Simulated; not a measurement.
# Yb (Fm-3m): notebook

The runs below take Yb through single point, equation of state, with r2SCAN.

Everything below comes from runs of the program. Logs are shortened: lines on timing, memory, paths and dates and some standing lists are left out, and cuts for length are marked.

**1. The crystal as given**

Symmetry: Fm-3m, No. 225, cubic system. The conventional cell has a = 5.486 Å, b = 5.486 Å, c = 5.486 Å, α = 90.00°, β = 90.00°, γ = 90.00°. Yb (site symmetry m-3m) has 12 Yb at 3.88 Å as nearest neighbours.

**2. Single point, r2SCAN, collinear spin, ferromagnetic start, 38.80 Å³/atom (volume scaled by 0.94)**

The input, input.yaml:

```yaml
crystal:
  lattice:
    - [0.0, 2.6871026548, 2.6871026548]
    - [2.6871026548, 0.0, 2.6871026548]
    - [2.6871026548, 2.6871026548, 0.0]
  atoms:
    - { symbol: Yb, position: [0.0, 0.0, 0.0], spin: 1.0 }
hamiltonian:
  xc: r2scan
  pseudopotentials: { kind: paw }
magnetization:
  spin_polarized: true
kpoints:
  mp_grid: { grid: [8, 8, 8] }
scf:
  occupations: { method: fermi_dirac, width: 0.05 }
output:
  forces: true
  stress: true
  eigenvalues: true
```

Potentials or basis: built-in PAW.

Command:

```
$ dft run input.yaml --threads 2 --pin off --max-ram 5632MiB --backend cpu --events-out ev --progress --plain --runs-dir out
```

The program printed:

```text
Warning: where an SCF of this run starts from atoms to list the orders of its open shells, Yb (site 0, from 0) starts with 0.44 μB on its 4f shell and 0.44 μB on its 5d shell, in the place of the 1.00 μB that the deck gives it: its open shells can hold no more by Hund's first rule. To start from spheres of the given moment, type scf.initial_density.shell_occupations: []
Warning: RAYON_NUM_THREADS=2 ignored (pool sized by the plan → 2); use --threads N
Engine: dft, aarch64-unknown-linux-gnu
Pseudopotentials: kind: paw
Pseudopotential: Yb, paw, valence charge 24, recommended cutoff 500 eV (meta_gga), Yb.paw
Functional definition: r2SCAN
  parameter k0 = 0.174
  parameter k1 = 0.065
  parameter a1 = 4.9479
  exchange = r2scan_x(k0 = k0, k1 = k1, a1 = a1)
  correlation = r2scan_c
Crystal: 1 atoms, lattice volume = 38.805 Å³
Basis set: ecut = 500 eV, 965 PW (Γ), exchange–correlation on 120×120×120 points (64 copies of the dense FFT grid, shifted against one another)
Bands: 17, of which v1, the nominal top of the filled ones, is band 12 counted from 1 (11 counted from 0)
Symmetry: 48 space group operations
Space group: Fm-3m (ITA 225), of the structure as read, at distance tolerance 3.4e-5 Å
Magnetic group: BNS 225.116 (UNI 1618), of the structure as read, at distance tolerance 3.4e-5 Å
k-points: 29 of 512
Non-local potential: Yb, projectors of the file, l = 0: 3, l = 1: 2, l = 2: 2, l = 3: 3
PAW form: soft (Blöchl's): semilocal exchange-correlation on the pseudo side does not see the compensation charge
PAW frozen core: Yb, regenerated for the run's functional (the file was generated under x = pbe(κ = 0.804, μ = 0.2195149727645171), c = pbe(β = 0.06672455060314922))
PAW one-centre angular grid: Yb, 2702 points (default); XC on 160 Gauss nodes
Initial density: superposition of atomic densities (chi_scale 0.1, normalization cell)
Starting moments: Σ|m| = 1 μB on 1 of 1 site
Initial wavefunctions: pseudopotential atomic-orbital guess
Functional: x = r2scan, c = r2scan; τ floored in thin density (d = 2e-4 eV/Å³)
iter 1 solved again at ethr=2.64e-4 eV; its pass at ethr=3.10e-3 eV (dr2=6.34e-2 eV) is discarded
SCF iter   1: F=—  HF=-13805.623662 eV  |F-HF|=—  |Δ(HF+E_count)|=         —  Δρ=2.60e-2 (↑2.08e-2 ↓2.60e-2)  dr2=6.35e-2  dr2_τ=1.66e-3  dr2_m=1.79e-1  M=0.338 μB ∫|m|=0.338 μB  β_m=0.49  ethr=2.64e-4  ⟨swp⟩=2.2  Hψ=6403  notcnv=0
Mixer restart at iter 1: flushing history
preconditioner: auto → Kerker (q_TF=auto, 2.518 Å⁻¹)  [metal: Δε(μ)=0.015 eV  Ē_g=10.916 eV  σ=0.050 eV  W_gap=0.07  n_scr=14 (ndim 8)  ℏωp=28.0 eV  f_vac=0.000  D(μ)=4.15/eV (n_scr^D=58)]
spin=Collinear: Kerker preconditioning applied to the charge; magnetization (m = ρ↑ − ρ↓) channel mixes plain (no charge-response kernel on spin).
SCF iter   2: F=—  HF=-13805.689466 eV  |F-HF|=—  |Δ(HF+E_count)|=   6.58e-2  Δρ=1.43e-2 (↑1.43e-2 ↓1.16e-2)  dr2=4.16e-2  dr2_τ=1.26e-3  dr2_m=5.16e-2  M=0.306 μB ∫|m|=0.306 μB  β_m=0.83  ethr=2.64e-4  ⟨swp⟩=2.6  Hψ=2234  notcnv=0  defer=14  κ⁻¹=1.0e0(r=1)
SCF iter   3: F=—  HF=-13805.721130 eV  |F-HF|=—  |Δ(HF+E_count)|=   3.17e-2  Δρ=6.42e-3 (↑4.34e-3 ↓6.42e-3)  dr2=2.61e-2  dr2_τ=1.21e-4  dr2_m=4.79e-3  M=0.203 μB ∫|m|=0.203 μB  β_m=1.00  ethr=1.73e-4  ⟨swp⟩=2.2  Hψ=1917  notcnv=0  defer=13  κ⁻¹=4.4e-1(r=2)
SCF iter   4: F=—  HF=-13805.754412 eV  |F-HF|=—  |Δ(HF+E_count)|=   3.33e-2  Δρ=3.75e-3 (↑2.72e-3 ↓3.75e-3)  dr2=1.51e-2  dr2_τ=7.52e-5  dr2_m=2.79e-4  M=0.141 μB ∫|m|=0.163 μB  β_m=1.00  ethr=1.09e-4  ⟨swp⟩=2.1  Hψ=1730  notcnv=0  defer=13  κ⁻¹=1.6e-2(r=3)
SCF iter   5: F=—  HF=-13805.802659 eV  |F-HF|=—  |Δ(HF+E_count)|=   4.82e-2  Δρ=3.06e-3 (↑2.42e-3 ↓3.06e-3)  dr2=9.63e-3  dr2_τ=2.05e-5  dr2_m=5.18e-5  M=0.063 μB ∫|m|=0.152 μB  β_m=1.00  ethr=6.28e-5  ⟨swp⟩=2.3  Hψ=2028  notcnv=0  defer=13  κ⁻¹=1.8e-3(r=4)
SCF iter   6: F=—  HF=-13805.811495 eV  |F-HF|=—  |Δ(HF+E_count)|=   8.84e-3  Δρ=4.57e-3 (↑7.85e-4 ↓4.57e-3)  dr2=9.66e-3  dr2_τ=2.86e-5  dr2_m=1.45e-3  M=0.054 μB ∫|m|=0.120 μB  β_m=1.00  ethr=4.01e-5  ⟨swp⟩=1.9  Hψ=1586  notcnv=0  defer=12  κ⁻¹=5.6e-4(r=5)
SCF iter   7: F=—  HF=-13805.813173 eV  |F-HF|=—  |Δ(HF+E_count)|=   1.68e-3  Δρ=4.12e-3 (↑8.48e-4 ↓4.12e-3)  dr2=8.58e-3  dr2_τ=2.40e-5  dr2_m=1.08e-3  M=0.052 μB ∫|m|=0.111 μB  β_m=0.83  ethr=4.01e-5  ⟨swp⟩=1.0  Hψ=994  notcnv=0  defer=13  κ⁻¹=6.2e-5(r=6)
SCF iter   8: F=—  HF=-13805.818772 eV  |F-HF|=—  |Δ(HF+E_count)|=   5.60e-3  Δρ=7.59e-4 (↑7.59e-4 ↓7.39e-4)  dr2=3.83e-4  dr2_τ=5.06e-6  dr2_m=1.06e-4  M=0.029 μB ∫|m|=0.031 μB  β_m=0.30  ethr=3.58e-5  ⟨swp⟩=2.6  Hψ=2003  notcnv=0  defer=13  κ⁻¹=4.2e-6(r=7)
[... 6 lines left out ...]
SCF iter  15: F=—  HF=-13805.824486 eV  |F-HF|=—  |Δ(HF+E_count)|=   1.02e-6  Δρ=4.86e-5 (↑4.86e-5 ↓4.81e-5)  dr2=7.25e-8  dr2_τ=4.42e-9  dr2_m=8.16e-7  M=-0.001 μB ∫|m|=0.001 μB  β_m=1.00  ethr=9.75e-10  ⟨swp⟩=3.3  Hψ=2126  notcnv=0  defer=13  κ⁻¹=3.7e-6(r=8)
SCF iter  16: F=—  HF=-13805.824487 eV  |F-HF|=—  |Δ(HF+E_count)|=   1.17e-6  Δρ=2.64e-5 (↑2.64e-5 ↓2.18e-5)  dr2=4.36e-8  dr2_τ=8.76e-10  dr2_m=2.01e-7  M=-0.000 μB ∫|m|=0.001 μB  β_m=0.30  ethr=3.02e-10  ⟨swp⟩=2.8  Hψ=1748  notcnv=0  defer=13  κ⁻¹=8.9e-6(r=8)
SCF iter  17: F=—  HF=-13805.824488 eV  |F-HF|=—  |Δ(HF+E_count)|=   5.62e-7  Δρ=3.83e-6 (↑2.94e-6 ↓3.83e-6)  dr2=5.60e-9  dr2_τ=2.33e-10  dr2_m=2.35e-9  M=0.000 μB ∫|m|=0.000 μB  β_m=0.30  ethr=1.82e-10  ⟨swp⟩=3.0  Hψ=1893  notcnv=0  defer=13  κ⁻¹=1.0e-6(r=8)
SCF iter  18: F=—  HF=-13805.824488 eV  |F-HF|=—  |Δ(HF+E_count)|=   5.18e-8  Δρ=3.14e-6 (↑2.07e-6 ↓3.14e-6)  dr2=3.99e-9  dr2_τ=9.43e-11  dr2_m=1.63e-9  M=0.000 μB ∫|m|=0.000 μB  β_m=0.35  ethr=2.34e-11  ⟨swp⟩=2.7  Hψ=1744  notcnv=0  defer=13  κ⁻¹=1.2e-6(r=8)
SCF iter  19: F=—  HF=-13805.824488 eV  |F-HF|=—  |Δ(HF+E_count)|=   1.45e-8  Δρ=1.92e-6 (↑1.42e-6 ↓1.92e-6)  dr2=1.25e-9  dr2_τ=2.05e-11  dr2_m=7.33e-10  M=0.000 μB ∫|m|=0.000 μB  β_m=1.00  ethr=1.66e-11  ⟨swp⟩=2.0  Hψ=1704  notcnv=0  defer=13  κ⁻¹=6.3e-7(r=8)
iter 20 did not close the SCF: its close was put off for a magnetic moment that had not settled (scf_convergence_deferred on its scf_iter line)
SCF iter  20: F=-13805.824488 eV  HF=-13805.824488 eV  |F-HF|=4.90e-9  |Δ(HF+E_count)|=   1.44e-8  Δρ=2.83e-6 (↑2.83e-6 ↓1.34e-6)  dr2=5.07e-9  dr2_τ=1.17e-11  dr2_m=3.10e-10  M=0.000 μB ∫|m|=0.000 μB  β_m=0.73  ethr=5.20e-12  ⟨swp⟩=2.5  Hψ=3420  notcnv=0  κ⁻¹=1.2e-6(r=8)
iter 21 did not close the SCF: its close was put off for a magnetic moment that had not settled (scf_convergence_deferred on its scf_iter line)
SCF iter  21: F=-13805.824488 eV  HF=-13805.824488 eV  |F-HF|=3.01e-9  |Δ(HF+E_count)|=   1.23e-9  Δρ=1.77e-6 (↑1.77e-6 ↓1.59e-6)  dr2=3.58e-9  dr2_τ=1.65e-12  dr2_m=4.49e-11  M=0.000 μB ∫|m|=0.000 μB  β_m=0.96  ethr=5.20e-12  ⟨swp⟩=1.4  Hψ=2921  notcnv=0  κ⁻¹=2.4e-7(r=8)
SCF iter  22: F=-13805.824488 eV  HF=-13805.824488 eV  |F-HF|=6.46e-10  |Δ(HF+E_count)|=   1.08e-9  Δρ=9.71e-7 (↑7.01e-7 ↓9.71e-7)  dr2=8.14e-10  dr2_τ=7.15e-13  dr2_m=2.02e-11  M=0.000 μB ∫|m|=0.000 μB  ethr=5.20e-12  ⟨swp⟩=1.6  Hψ=2878  notcnv=0
SCF 1 converged in 22 iterations: F = -13805.824488 eV  dr2 = 8.14e-10
WARN: the starting moments were not kept: the SCF closed with an absolute magnetisation of 4.1e-5 μB, where they sum to 1 μB in size (1 site). That is at most 0.1 of that sum. Measured as dr2_m measures the in/out step, that magnetisation stands 4.0e-10 eV from none, at or under the dr2_threshold of 1.0e-7 eV: it is no larger than a step whose dr2_m would equal this threshold. The system may hold no moment; this SCF shows only that its start led to no more than that. To try another start: raise the starting moments (crystal.atoms[].spin, magnetization.per_species, magnetization.initial_magnetization, or on a non-collinear deck that types none of these the spinor_matrix: blocks that start its atoms; where the total moment is fixed, keep their sum and leave initial_magnetization as it is; typed ones take the place of any that the run laid by itself, positive ones on a crystal's lanthanoids without a Hubbard term where scf.initial_density.shell_occupations: [] is typed) or, if the notice of its spin-set hold's release reads "site moments contracting" or "site moments show no strong build", lengthen the hold (scf.mixing.spin_hold: { on: { confirm: 4 } }). Each may lead to a state that holds a moment. A second SCF, from the converged charge density, with the starting moments and any scf.initial_density.shell_occupations laid on it anew, would have followed, and was not run: the deck does not ask for one (magnetization.retry_lost_moments is false, the default). To let it run, set magnetization.retry_lost_moments: true and run the deck again, where that key's refused combinations let it; where memory then withholds it, that run's warning says so.
this state was not tested for a lower state beside it, because the mixer in use, unlike msr1, does not test its closes by its own steps (another_mixer; see scf.mixing.algorithm and scf.lower_state_search)
SCF converged after 22 iterations
Magnetization: 0.0000 μB (12.0000 up, 12.0000 down)
Absolute magnetization: 0.0000 μB (∫|ρ↑−ρ↓|, with the PAW one-centre terms)
Spin contamination: 0.0000 ħ² per cell (⟨S²⟩ above its minimum at these occupations)
Per-site moments (μB) at R_I (Å): [(-1.1458649271668086e-6, 1.5675565198866)]
Free energy (F): -13805.824488 eV
Harris-Foulkes:  -13805.824488 eV  (|F-HF|=6.46e-10)
Internal energy: -13805.810871 eV  (E = F + TS)
E sigma→0 (E₀):  -13805.817679 eV
Entropy (-TS):   -0.013617 eV (-13.617 meV/atom)
Fermi energy:    9.672247 eV
--- Per-component energies (eV) ---
  E_band       = -33.225555
  E_kinetic    = 352.267627
  E_local      = -6451.594616  (includes V_loc(G=0)·N_el)
  E_nonlocal   = 547.937165
  E_hartree    = 2806.532578
  E_xc         = -158.937071
  E_vxc        = -226.674691  (∫ρ·V_xc dr)
  E_paw        = -7364.878138  (= ΣΔE_a)
  E_vpaw       = 117.667938  (= ΣTr[D̂ρ^β])
  E_aug_tail   = 0.000002  (compensation charges beyond the density's cutoff)
  E_vtau       = 14.108872  (kinetic-family band-sum trace: ∫τ·v_τ [+ j·A + Jᵃ·Aᵃ] dr)
  E_ewald      = -3537.987623
  E_core_change = 0.849206  (= ΣΔE_core)
  E_smearing   = -0.013617  (= −TS)
  E_closure    = 0.000000  (closes the sum)
  Σ components = -13805.824488   (vs F -13805.824488, Δ=0.00e0)
--- Forces (eV/Å), atoms counted from 1 ---
  atom   1  Yb    -0.00000000     0.00000000     0.00000000
  max |Σ_I F_I| component: 6.78e-32 eV/Å
--- Stress (GPa, compression-positive) ---
       -1.659966       0.000000       0.000000
       -0.000000      -1.659966       0.000000
       -0.000000      -0.000000      -1.659966
  P = ⅓ Tr σ = -1.6600 GPa (-16.600 kbar)
--- Band table (eV; the first three rows and the last of 58) ---
  k-point 0 ↑: bands = ["-43.6036", "-15.2362", "-15.2362", "-15.2362", "4.4653", "9.2533", "9.3142", "9.3142", "9.3142", "9.3611", "9.3611", "9.3611", "12.8192", "12.8192", "12.8192", "14.8618", "14.8618"]
  k-point 1 ↑: bands = ["-43.6018", "-15.2764", "-15.2415", "-15.2415", "4.8122", "9.2573", "9.3087", "9.3215", "9.3215", "9.3457", "9.3457", "9.3615", "12.3290", "12.9735", "12.9735", "14.6763", "14.6763"]
  k-point 2 ↑: bands = ["-43.5975", "-15.3719", "-15.2543", "-15.2543", "5.7752", "9.2681", "9.2972", "9.3091", "9.3091", "9.3463", "9.3463", "9.3626", "11.3569", "13.0276", "13.0276", "14.7984", "14.7984"]
  k-point 28 ↓: bands = ["-43.5872", "-15.4104", "-15.4104", "-15.3355", "9.2406", "9.2516", "9.2803", "9.2803", "9.3305", "9.3305", "9.3865", "9.7250", "10.4795", "10.4795", "12.6756", "16.7452", "16.9044"]
```

Run time: 7.6 s. Hardware: 2 threads of Arm Neoverse V1, shared host; peak memory 0.45 GiB.

What came out:

```
Free energy            : -13805.8245 eV
Pressure               : -1.7 GPa
Band gap on the k mesh : none (metal or under the smearing width)
Net moment             : 0.00 μB per cell
Absolute moment        : 0.00 μB per cell
```

Caveat: the magnetic or orbital state may not be the lowest; spin-orbit coupling is left out, which moves the levels of the heavy elements; the PAW data sets come from PBE, with cores solved anew for the run's functional, which leaves a small shift of forces and pressure; the starting moments weren't kept.

**3. Single point, r2SCAN, collinear spin, ferromagnetic start, 39.63 Å³/atom (volume scaled by 0.96)**

Changes to input.yaml since step 2:

```diff
@@ -2,5 +2,5 @@
   lattice:
-    - [0.0, 2.6871026548, 2.6871026548]
-    - [2.6871026548, 0.0, 2.6871026548]
-    - [2.6871026548, 2.6871026548, 0.0]
+    - [0.0, 2.7060265364, 2.7060265364]
+    - [2.7060265364, 0.0, 2.7060265364]
+    - [2.7060265364, 2.7060265364, 0.0]
   atoms:
```

Potentials or basis: built-in PAW.

Command:

```
$ dft run input.yaml --threads 2 --pin off --max-ram 5632MiB --backend cpu --events-out ev --progress --plain --runs-dir out
```

It took 7.6 s on 2 threads of Arm Neoverse V1, shared host; peak memory 0.45 GiB.

The run converged. Its results:

```yaml
Free_energy: -13805.8152 eV
Pressure: -1.9 GPa
Band_gap_on_the_k_mesh: none (metal or under the smearing width)
Net_moment: 0.00 μB per cell
Absolute_moment: 0.00 μB per cell
```

Caveat: the magnetic or orbital state may not be the lowest; spin-orbit coupling is left out, which moves the levels of the heavy elements; the PAW data sets come from PBE, with cores solved anew for the run's functional, which leaves a small shift of forces and pressure; the starting moments weren't kept.

**4. Single point, r2SCAN, collinear spin, ferromagnetic start, 40.46 Å³/atom (volume scaled by 0.98)**

Changes to input.yaml since step 3:

```diff
@@ -2,5 +2,5 @@
   lattice:
-    - [0.0, 2.7060265364, 2.7060265364]
-    - [2.7060265364, 0.0, 2.7060265364]
-    - [2.7060265364, 2.7060265364, 0.0]
+    - [0.0, 2.7246893782, 2.7246893782]
+    - [2.7246893782, 0.0, 2.7246893782]
+    - [2.7246893782, 2.7246893782, 0.0]
   atoms:
```

Command:

```
$ dft run input.yaml --threads 2 --pin off --max-ram 5632MiB --backend cpu --events-out ev --progress --plain --runs-dir out
```

It took 7.8 s on 2 threads of Arm Neoverse V1, shared host; peak memory 0.45 GiB.

Results (log left out):

```yaml
Free_energy: -13805.8045 eV
Pressure: -2.2 GPa
Band_gap_on_the_k_mesh: none (metal or under the smearing width)
Net_moment: 0.00 μB per cell
Absolute_moment: 0.00 μB per cell
```

Caveat: the magnetic or orbital state may not be the lowest; spin-orbit coupling is left out, which moves the levels of the heavy elements; the PAW data sets come from PBE, with cores solved anew for the run's functional, which leaves a small shift of forces and pressure; the starting moments weren't kept.

**5. Single point, r2SCAN, collinear spin, ferromagnetic start, 41.28 Å³/atom**

Changes to input.yaml since step 4:

```diff
@@ -2,5 +2,5 @@
   lattice:
-    - [0.0, 2.7246893782, 2.7246893782]
-    - [2.7246893782, 0.0, 2.7246893782]
-    - [2.7246893782, 2.7246893782, 0.0]
+    - [0.0, 2.7431, 2.7431]
+    - [2.7431, 0.0, 2.7431]
+    - [2.7431, 2.7431, 0.0]
   atoms:
```

Command:

```
$ dft run input.yaml --threads 2 --pin off --max-ram 5632MiB --backend cpu --events-out ev --progress --plain --runs-dir out
```

It took 8.5 s on 2 threads of Arm Neoverse V1, shared host; peak memory 0.45 GiB.

Results (log left out):

```
Free energy            : -13805.7926 eV
Pressure               : -2.4 GPa
Band gap on the k mesh : none (metal or under the smearing width)
Net moment             : 0.00 μB per cell
Absolute moment        : 0.00 μB per cell
```

Caveat: the magnetic or orbital state may not be the lowest; spin-orbit coupling is left out, which moves the levels of the heavy elements; the PAW data sets come from PBE, with cores solved anew for the run's functional, which leaves a small shift of forces and pressure; the starting moments weren't kept.

**6. Single point, r2SCAN, collinear spin, ferromagnetic start, 42.11 Å³/atom (volume scaled by 1.02)**

Changes to input.yaml since step 5:

```diff
@@ -2,5 +2,5 @@
   lattice:
-    - [0.0, 2.7431, 2.7431]
-    - [2.7431, 0.0, 2.7431]
-    - [2.7431, 2.7431, 0.0]
+    - [0.0, 2.7612667546, 2.7612667546]
+    - [2.7612667546, 0.0, 2.7612667546]
+    - [2.7612667546, 2.7612667546, 0.0]
   atoms:
```

Potentials or basis: built-in PAW.

Command:

```
$ dft run input.yaml --threads 2 --pin off --max-ram 5632MiB --backend cpu --events-out ev --progress --plain --runs-dir out
```

Run time: 8.4 s. Hardware: 2 threads of Arm Neoverse V1, shared host; peak memory 0.45 GiB.

The run converged. Its results:

| Property | Result |
| --- | --- |
| Free energy | -13805.7795 eV |
| Pressure | -2.6 GPa |
| Band gap on the k mesh | none (metal or under the smearing width) |
| Net moment | 0.00 μB per cell |
| Absolute moment | 0.00 μB per cell |

Caveat: the magnetic or orbital state may not be the lowest; spin-orbit coupling is left out, which moves the levels of the heavy elements; the PAW data sets come from PBE, with cores solved anew for the run's functional, which leaves a small shift of forces and pressure; the starting moments weren't kept.

**7. Single point, r2SCAN, collinear spin, ferromagnetic start, 42.93 Å³/atom (volume scaled by 1.04)**

Changes to input.yaml since step 6:

```diff
@@ -2,5 +2,5 @@
   lattice:
-    - [0.0, 2.7612667546, 2.7612667546]
-    - [2.7612667546, 0.0, 2.7612667546]
-    - [2.7612667546, 2.7612667546, 0.0]
+    - [0.0, 2.7791975606, 2.7791975606]
+    - [2.7791975606, 0.0, 2.7791975606]
+    - [2.7791975606, 2.7791975606, 0.0]
   atoms:
@@ -20 +20,5 @@
   eigenvalues: true
+  write_density: true
+  write_potential: true
+  elf: true
+  volumetric_format: npy
```

Command:

```
$ dft run input.yaml --threads 2 --pin off --max-ram 5632MiB --backend cpu --events-out ev --progress --plain --runs-dir out
```

Run time: 10 s. Hardware: 2 threads of Arm Neoverse V1, shared host; peak memory 0.46 GiB.

It converged, with:

```
Free energy            : -13805.7654 eV
Pressure               : -2.8 GPa
Band gap on the k mesh : none (metal or under the smearing width)
Net moment             : 0.00 μB per cell
Absolute moment        : 0.00 μB per cell
```

Caveat: the magnetic or orbital state may not be the lowest; spin-orbit coupling is left out, which moves the levels of the heavy elements; the PAW data sets come from PBE, with cores solved anew for the run's functional, which leaves a small shift of forces and pressure; the starting moments weren't kept.

**8. Single point, r2SCAN, collinear spin, ferromagnetic start, 43.76 Å³/atom (volume scaled by 1.06)**

The input, input.yaml:

```yaml
crystal:
  lattice:
    - [0.0, 2.7968999332, 2.7968999332]
    - [2.7968999332, 0.0, 2.7968999332]
    - [2.7968999332, 2.7968999332, 0.0]
  atoms:
    - { symbol: Yb, position: [0.0, 0.0, 0.0], spin: 1.0 }
hamiltonian:
  xc: r2scan
  pseudopotentials: { kind: paw }
magnetization:
  spin_polarized: true
kpoints:
  mp_grid: { grid: [8, 8, 8] }
scf:
  occupations: { method: fermi_dirac, width: 0.05 }
output:
  forces: true
  stress: true
  eigenvalues: true
```

Command:

```
$ dft run input.yaml --threads 2 --pin off --max-ram 5632MiB --backend cpu --events-out ev --progress --plain --runs-dir out
```

It took 8.3 s on 2 threads of Arm Neoverse V1, shared host; peak memory 0.45 GiB.

Results (log left out):

```
Free energy            : -13805.7504 eV
Pressure               : -3.0 GPa
Band gap on the k mesh : none (metal or under the smearing width)
Net moment             : 0.00 μB per cell
Absolute moment        : 0.00 μB per cell
```

Caveat: the magnetic or orbital state may not be the lowest; spin-orbit coupling is left out, which moves the levels of the heavy elements; the PAW data sets come from PBE, with cores solved anew for the run's functional, which leaves a small shift of forces and pressure; the starting moments weren't kept.

**9. Equation of state, r2SCAN, collinear spin, ferromagnetic start**

Potentials or basis: built-in PAW.

This step only gathers the single runs of the series.

Results:

* Equilibrium volume: 35.19 Å³/atom (rough: see the caveat)
* Bulk modulus: 20 GPa (rough)

Energy against volume, from the lowest point:
| volume (Å³/atom) | energy (meV/atom) |
| --- | --- |
| 38.805 | 0.00 |
| 39.630 | 9.30 |
| 40.456 | 19.99 |
| 41.281 | 31.93 |
| 42.107 | 45.00 |
| 42.933 | 59.09 |
| 43.758 | 74.10 |

Caveat: the magnetic or orbital state may not be the lowest; the minimum lies near or beyond the end of the volumes run; the PAW data sets were made with another functional, which shifts forces and pressure a little; spin-orbit coupling is left out, which moves the levels of the heavy elements. The state reached can hang on the start; a lower one may exist.
